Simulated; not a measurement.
GdAg, space group Pm-3m, a single point

Program: an electronic-structure code through its Python package.

The cells in order, each with its output:

**Cell 1**
```python
import json
import warnings

import dft as az
import matplotlib.pyplot as plt
import numpy as np
from pymatgen.core import Structure
from pymatgen.symmetry.analyzer import SpacegroupAnalyzer
```

**Cell 2**
```python
warnings.simplefilter("ignore", az.DeckWarning)
```

**Cell 3**
```python
gdag = (
    az.Lattice.of((3.653, 0.0, 0.0), (0.0, 3.653, 0.0), (0.0, 0.0, 3.653))
    .atom("Gd", (0.5, 0.5, 0.5))
    .atom("Ag", (0.0, 0.0, 0.0))
    .moments(Gd=7)
)

[site.symbol for site in gdag.resolved().sites]
```
Output:
```text
['Gd', 'Ag']
```

**Cell 4**
```python
# settings of the run
calculation = gdag.calculation()
calculation = calculation.functional("pbe")
calculation = calculation.accuracy("low").kpoints(spacing=0.38)
calculation = calculation.occupations("cold", width=0.01)
calculation = calculation.spin("collinear")
calculation = calculation.mixing("anderson", beta=0.5)
calculation = calculation.scf(max_iterations=150).compute(band_table=True, density_of_states={"energy_step": 0.2, "nscf_kmesh_spacing": 0.24})
result = calculation.run(threads=1, backend="cpu")
data = result.report
```

**Cell 5**
```python
data["converged"], data["free_energy_ev"]
```
Output:
```text
(True, -16923.419567407604)
```

**Cell 6**
```python
print("%-22s %14.5f eV" % ("F = E - TS", data["free_energy_ev"]))
print("%-22s %14.5f eV" % ("E", data["internal_energy_ev"]))
print("%-22s %14.5f eV" % ("Harris-Foulkes", data["harris_foulkes_ev"]))
print("%-22s %14.5f eV" % ("Fermi level", data["fermi_energy_ev"]))
```
Output:
```text
F = E - TS               -16923.41957 eV
E                        -16923.41925 eV
Harris-Foulkes           -16923.41957 eV
Fermi level                  14.60950 eV
```

**Cell 7**
```python
edges = data.get("band_edges_ev")
if edges:
    print(f"band edges on the mesh: {edges[0]:.3f} and {edges[1]:.3f} eV, gap {edges[1] - edges[0]:.3f} eV")
else:
    print("no band edges reported (a metal, or a gap too narrow for this smearing); Fermi level", round(data["fermi_energy_ev"], 3), "eV")
```
Output:
```text
no band edges reported (a metal, or a gap too narrow for this smearing); Fermi level 14.609 eV
```

**Cell 8**
```python
dos = result.density_of_states()
energy = np.asarray(dos.energies_ev) - dos.fermi_ev
top = min(levels[-1] for levels in data["eigenvalues_ev"]) - dos.fermi_ev  # the computed bands end here
fig, ax = plt.subplots(figsize=(5, 3.2))
for spin, channel in enumerate(dos.channels):
    ax.plot(energy, (-1) ** spin * np.asarray(channel.g_bin_mean_per_ev), lw=1)
ax.axvline(0, color="k", ls=":")
ax.set(xlim=(-8, min(6, top)), xlabel="E - E_F (eV)", ylabel="states/eV", title="GdAg")
fig.tight_layout()
fig.savefig("dos.png", dpi=100)
print("states below E_F:", round(float(np.interp(0.0, energy, dos.spin_summed_integrated)), 3))

final = Structure(result.lattice.cell_ang, [s.symbol for s in result.lattice.sites], [s.position_frac for s in result.lattice.sites])
analyser = SpacegroupAnalyzer(final, symprec=0.01)
standard = analyser.get_conventional_standard_structure()
print(analyser.get_crystal_system(), analyser.get_space_group_symbol(), len(standard), "atoms in the conventional cell")
print("a b c (A):", [round(x, 4) for x in standard.lattice.abc], " angles:", [round(x, 2) for x in standard.lattice.angles])
print(f"mass density {float(final.density):.3f} g/cm^3")
```
Output:
```text
states below E_F: 37.171
cubic Pm-3m 2 atoms in the conventional cell
a b c (A): [3.653, 3.653, 3.653]  angles: [90.0, 90.0, 90.0]
mass density 9.031 g/cm^3
```

**Cell 9**
```python
# count neighbours out to a fixed multiple of the shortest distance
for index, (site, neighbours) in enumerate(zip(final, final.get_all_neighbors(5.5))):
    first = min(n.nn_distance for n in neighbours)
    shell = [n for n in neighbours if n.nn_distance < 1.1 * first]
    mean = sum(n.nn_distance for n in shell) / len(shell)
    print(f"atom {index} {site.specie.symbol}: {len(shell)} neighbours within 1.1 of the shortest distance, mean {mean:.3f} A")
```
Output:
```text
atom 0 Gd: 8 neighbours within 1.1 of the shortest distance, mean 3.164 A
atom 1 Ag: 8 neighbours within 1.1 of the shortest distance, mean 3.164 A
```

**Cell 10**
```python
keep = ["free_energy_ev", "energy_sigma0_ev", "fermi_energy_ev", "n_iterations", "converged", "magnetization_mub", "n_kpoints"]
with open("gdag.json", "w") as handle:
    json.dump({key: data[key] for key in keep}, handle, indent=1)
```

File `gdag.json` afterwards:
```json
{
 "free_energy_ev": -16923.419567407604,
 "energy_sigma0_ev": -16923.419460076995,
 "fermi_energy_ev": 14.609498100706011,
 "n_iterations": 14,
 "converged": true,
 "magnetization_mub": 7.175999999999977,
 "n_kpoints": 10
}
```

Reading the output:
- The settings weren't tested for convergence.
- Open f shells: without a Hubbard U, without spin-orbit coupling; the state reached hangs on the start and needn't be the lowest.
- The count of states below the Fermi level is interpolated on the energy grid.
- The mesh is modest for a metal, so energies can be off by several to tens of meV an atom and pressures by half a GPa or more; differences at equal mesh fare better.
- An absolute Fermi energy rests on an arbitrary zero of the periodic potential and has no direct meaning.
- The starting cell is as deposited in a crystallographic database; the results hold for this polymorph, which needn't be the stable one.
- Levels are Kohn-Sham eigenvalues on this mesh, without spin-orbit coupling.
- The computed bands are complete only to about 4.6 eV above the Fermi level; beyond that the density of states is undercounted.
- Finished in 6.6 s on 1 thread of Arm Neoverse V1 (shared host), peak memory 0.47 GiB.

(Lines on the test bed's own set-up are left out of the output.)
